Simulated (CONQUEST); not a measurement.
**SiRu under changes of volume**

One of the cells (12.399 Å³/atom); the others are scaled copies at fixed shape and fractional positions:

```xyz
2
Lattice="2.9161 0.0000 0.0000 0.0000 2.9161 0.0000 0.0000 0.0000 2.9161" Properties=species:S:1:pos:R:3 pbc="T T T"
Ru    0.0000    0.0000    0.0000
Si    1.4581    1.4581    1.4581
```

The cell comes from a database or a generator and needn't be the stable form of this composition.

```yaml
Program: CONQUEST 1.3
Functional: PBE
Potentials_or_basis: PseudoDojo NC PBE, DZP, grid of 32 × 32 × 32 points
k_mesh: 9 × 9 × 9
Occupations: fermi-dirac, width 0.05 eV
Spin: no spin polarisation
```

| volume (Å³/atom) | energy over the lowest point (meV/atom) | pressure (GPa) |
| --- | --- | --- |
| 11.655 | 117.50 | 32.1 |
| 11.903 | ? | ? |
| 12.151 | 40.74 | 17.3 |
| 12.399 | 18.18 | 11.9 |
| 12.647 | 4.54 | 5.5 |
| 12.895 | 0.00 | 0.9 |
| 13.143 | 1.99 | -3.8 |

Problem. What does the run at 11.903 Å³/atom give?

Solution. Energy over the lowest point 73.32 meV/atom; pressure 24.7 GPa.

Worked out: A Birch-Murnaghan fit of order 3 (a polynomial in V^(-2/3)) to the other rows has its minimum at 12.94 Å³/atom with B0 = V·E''(V) = 246 GPa and B' = 4.5. It gives 73.42 meV/atom at 11.903 Å³/atom, against the run's 73.32, and -dE/dV = 24.7 GPa, against 24.7.

Energies are extrapolated to zero smearing.

Caveats: the basis of atomic orbitals isn't converged, which shifts pressures, moduli and gaps.

Cost: 7 timed runs behind this (PBE equation of state) took 70 to 95 s of wall time each (median 82 s), on one thread of Intel Xeon Platinum 8488C (Sapphire Rapids). Launch command: `Conquest`. The hosts were shared, so the times are rough.
